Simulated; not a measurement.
How much do the gradients of SiS₂ depend on the method?

Cell: a COD entry.

Space group I-42d (No. 122); a = 5.4200, c = 8.7180 Å.

| site | Wyckoff | site symmetry | x | y | z |
| --- | --- | --- | --- | --- | --- |
| Si | 4a | -4.. | 0.0000 | 0.0000 | 0.0000 |
| S | 8d | .2. | 0.2272 | 0.2500 | 0.1250 |

One atom of each set is listed; the run and its k-mesh use a cell of 6 atoms with edges of 5.80, 5.80, 5.80 Å.

First run. Level of theory: DFT, PBE, plane waves and PAW, scalar-relativistic, 420 eV cutoff, Γ-centred 9×9×9 k-points, Fermi–Dirac smearing 0.01 eV.

```
site  V_zz (10²¹ V/m²)     η
  Si              0.68  0.00
   S            -13.58  0.83
```

Second run. The same atoms and settings, except that the functional is r2SCAN and the cutoff is 500 eV.

(1) Given the first result, estimate the second.

Answers

(1) 

```csv
site,V_zz,η,change of V_zz
Si,0.68,0.00,0.00
S,-13.47,0.84,+0.11
```

The largest change of V_zz is on S, from -13.58 to -13.47. In per cent, |V_zz| changes by 0 on Si, -1 on S (all sites that start above 0.5).

Time and hardware: of two timed runs behind this (inputs of 6 atoms), the shorter needed 30 s of wall time and the longer 72 s, on one thread of Arm Neoverse V1. The hosts were shared, so the times are rough. The program was a development build.
